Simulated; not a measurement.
# Lu2Si2O7 (C2/m): the equilibrium volume

At what volume is Lu2Si2O7 (C2/m) free of pressure?

Method: DFT PBEsol, scalar-relativistic, plane waves, PAW.

## 1. The structure to begin with

Symmetry: C2/m, No. 12, monoclinic system. Conventional cell: a = 6.784 Å, b = 8.864 Å, c = 4.727 Å, α = 90.00°, β = 101.99°, γ = 90.00°. Around Lu (site symmetry 2) lie 6 O at 2.21 to 2.28 Å. Si (site symmetry m) has 4 O at 1.62 to 1.64 Å as nearest neighbours. O (site symmetry 2/m) is surrounded by 2 Si at 1.63 Å. Around O (site symmetry m) lie 1 Si at 1.62 Å and 2 Lu at 2.22 Å. Around O (site symmetry 1) lie 1 Si at 1.64 Å and 2 Lu at 2.21 to 2.28 Å.

Coordinates:

```cif
data_structure
_symmetry_space_group_name_H-M 'P 1'
_symmetry_Int_Tables_number 1
_cell_length_a 5.5813
_cell_length_b 5.5813
_cell_length_c 4.7270
_cell_angle_alpha 97.254
_cell_angle_beta 97.254
_cell_angle_gamma 105.142
_cell_volume 139.04
loop_
_atom_site_label
_atom_site_type_symbol
_atom_site_fract_x
_atom_site_fract_y
_atom_site_fract_z
_atom_site_occupancy
Lu1 Lu 0.69282 0.30718 0.00000 1
Lu2 Lu 0.30718 0.69282 0.00000 1
Si1 Si 0.21960 0.21960 0.41210 1
Si2 Si 0.78040 0.78040 0.58790 1
O1 O 0.00000 0.00000 0.50000 1
O2 O 0.38320 0.38320 0.71560 1
O3 O 0.61680 0.61680 0.28440 1
O4 O 0.08570 0.38770 0.22000 1
O5 O 0.61230 0.91430 0.78000 1
O6 O 0.91430 0.61230 0.78000 1
O7 O 0.38770 0.08570 0.22000 1
```

## 2. At the starting volume (PBEsol, 4×4×4 mesh)

Input file input.yaml:

```yaml
crystal:
  lattice:
    - [3.39223245, -4.43217594, 0.0]
    - [3.39223245, 4.43217594, 0.0]
    - [-0.98198156, 0.0, 4.62383055]
  atoms:
    - { symbol: Lu, position: [0.69282, 0.30718, 0.0] }
    - { symbol: Lu, position: [0.30718, 0.69282, 0.0] }
    - { symbol: Si, position: [0.2196, 0.2196, 0.4121] }
    - { symbol: Si, position: [0.7804, 0.7804, 0.5879] }
    - { symbol: O, position: [0.0, 0.0, 0.5] }
    - { symbol: O, position: [0.3832, 0.3832, 0.7156] }
    - { symbol: O, position: [0.6168, 0.6168, 0.2844] }
    - { symbol: O, position: [0.0857, 0.3877, 0.22] }
    - { symbol: O, position: [0.6123, 0.9143, 0.78] }
    - { symbol: O, position: [0.9143, 0.6123, 0.78] }
    - { symbol: O, position: [0.3877, 0.0857, 0.22] }
basis:
  ecutwfc: 420
kpoints:
  mp_grid: { grid: [4, 4, 4] }
hamiltonian:
  xc: pbesol
scf:
  occupations: { method: gaussian, width: 0.1 }
output:
  forces: true
  stress: true
  eigenvalues: true
```

On the command line:

```sh
> dft run input.yaml --threads 8 --pin off --max-ram 14336MiB --backend cpu --events-out ev --progress --plain --runs-dir out
```

The log of the run (excerpt; [...] marks lines left out):

```text
Warning: RAYON_NUM_THREADS=8 ignored (pool sized by the plan → 8); use --threads N
[...]
Pseudopotentials: kind: paw
Pseudopotential: Lu, paw, valence charge 25, recommended cutoff 420 eV (normal), Lu.paw
Pseudopotential: Si, paw, valence charge 4, recommended cutoff 420 eV (normal), Si.paw
Pseudopotential: O, paw, valence charge 6, recommended cutoff 420 eV (normal), O.paw
Functional definition: PBEsol
[...]
Crystal: 11 atoms, lattice volume = 139.038 Å³
Basis set: ecut = 420 eV, 2723 PW (Γ), exchange–correlation on 80×80×64 points (8 copies of the dense FFT grid, shifted against one another)
Bands: 61, of which v1, the nominal top of the filled ones, is band 50 counted from 1 (49 counted from 0)
Symmetry: 4 space group operations
Space group: C2/m (ITA 12), of the structure as read, at distance tolerance 5.2e-5 Å
k-points: 24 of 64
[...]
SCF iter   1: F=—  HF=-34409.964067 eV  |F-HF|=—  |Δ(HF+E_count)|=         —  Δρ=1.40e-2  dr2=2.16e-1  ethr=1.77e-3  ⟨swp⟩=9.5  Hψ=8195  notcnv=0
[...]
SCF iter   9: F=-34409.907502 eV  HF=-34409.907502 eV  |F-HF|=3.44e-8  |Δ(HF+E_count)|=   1.93e-7  Δρ=7.96e-6  dr2=7.69e-8  ethr=1.00e-10  ⟨swp⟩=14.5  Hψ=8962  notcnv=0
[...]
SCF converged after 9 iterations
Free energy (F): -34409.907502 eV
[...]
E sigma→0 (E₀):  -34409.907502 eV
Fermi energy:    9.921639 eV
[...]
--- Forces (eV/Å), atoms counted from 1 ---
  atom   1  Lu     0.00000000     0.11312346     0.00000000
  atom   2  Lu     0.00000000    -0.11312346     0.00000000
  atom   3  Si     0.06931545     0.00000000    -0.14095083
  atom   4  Si    -0.06931545     0.00000000     0.14095083
  atom   5  O      0.00000000     0.00000000     0.00000000
  atom   6  O      0.28379818     0.00000000     0.45686223
  atom   7  O     -0.28379818     0.00000000    -0.45686223
  atom   8  O      0.01930670     0.33685858    -0.24588900
[...]
--- Stress (GPa, compression-positive) ---
       -1.529082       0.000000       0.011873
        0.000000      -1.159004       0.000000
        0.011870       0.000000      -0.191710
  P = ⅓ Tr σ = -0.9599 GPa (-9.599 kbar)
--- Band table (eV; the first three rows and the last of 24) ---
[...]
```

Wall time 5 s (8 threads of Arm Neoverse N1, shared host); peak memory 0.75 GiB.

Result: volume 12.640 Å³/atom, pressure -0.96 GPa, gap on the mesh 4.57 eV.

(Part 1 of 2 ends here.)
